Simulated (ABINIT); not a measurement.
Wanted: the native input for an ABINIT 10.8.3 (patched build) run.

| Property | Result |
| --- | --- |
| Task | band structure |
| Functional | BLYP |
| Potentials or basis | JTH PAW PBE v2.0 |
| Cutoff | 680 eV |
| k mesh | 7 × 7 × 7 |
| Occupations | fermi-dirac, width 0.05 eV |
| Spin | no spin polarisation |
| Fine-grid cutoff | 1278.94 eV |
| Exchange and correlation inside the PAW spheres | full angular mesh (pawxcdev 0, this build's default; the released program takes 1) |

Crystal: LaSb.

```
La Sb
1.0
     0.00000    3.24500    3.24500
     3.24500    0.00000    3.24500
     3.24500    3.24500    0.00000
La Sb
1 1
Direct
  0.00000 0.00000 0.00000
  0.50000 0.50000 0.50000
```

These files were run (other wordings do the same):

run.abi

```
# Datasets: ground state, then fixed potential
ndtset 2

# Pseudopotentials
pp_dirpath "./"
pseudos "La.GGA_PBE-JTH.xml, Sb.GGA_PBE-JTH.xml"

# Structure
acell 3*1.0 Angstrom
rprim
     0.0000000000     3.2450000000     3.2450000000
     3.2450000000     0.0000000000     3.2450000000
     3.2450000000     3.2450000000     0.0000000000
ntypat 2
znucl 57 51
natom 2
typat 1 2
xcart
     0.0000000000     0.0000000000     0.0000000000
     6.1321612744     6.1321612744     6.1321612744

# Plane-wave basis
ecut 25.0
pawecutdg 47.0

# Exchange and correlation
ixc -106131

# Bands and occupations
occopt 3
tsmear 0.00183747

# SCF cycle
nstep 100

# Output
iomode 3
prtwf 0
prteig 0
prtebands 0
prtden1 1
prtvha1 1
prtvclmb1 1
prtpot1 1

# Dataset 1
kptopt1 1
ngkpt1 7 7 7
nshiftk1 1
shiftk1 0.0 0.0 0.0
nband1 20
tolvrs1 1.0e-9

# Dataset 2: bands along G-X-W-K-G-L-U-W-L-K
iscf2 -2
getden2 1
nband2 24
nbdbuf2 2
tolwfr2 1.0e-12
kptopt2 -9
ndivsm2 8
prteig2 1
kptbounds2
     0.0000000000     0.0000000000     0.0000000000
     0.5000000000     0.0000000000     0.5000000000
     0.5000000000     0.2500000000     0.7500000000
     0.3750000000     0.3750000000     0.7500000000
     0.0000000000     0.0000000000     0.0000000000
     0.5000000000     0.5000000000     0.5000000000
     0.6250000000     0.2500000000     0.6250000000
     0.5000000000     0.2500000000     0.7500000000
     0.5000000000     0.5000000000     0.5000000000
     0.3750000000     0.3750000000     0.7500000000
```

Potentials or basis: JTH PAW PBE v2.0.

Command:

```sh
$ abinit run.abi > log 2>&1
```

It gave:

| Property | Result |
| --- | --- |
| Pressure | 4.7 GPa |
| Band gap on the k mesh | none (metal or under the smearing width) |
| Valence electrons inside the program's atomic spheres | La 7.89; Sb 12.66 |

Caveat: the PAW data sets were made with another functional, which shifts forces and pressure a little; spin-orbit coupling is left out, which moves the levels of the heavy elements.

Run time: 4.9 min on 1 thread of Arm Neoverse V2, on a shared host, peak memory 0.3 GiB.
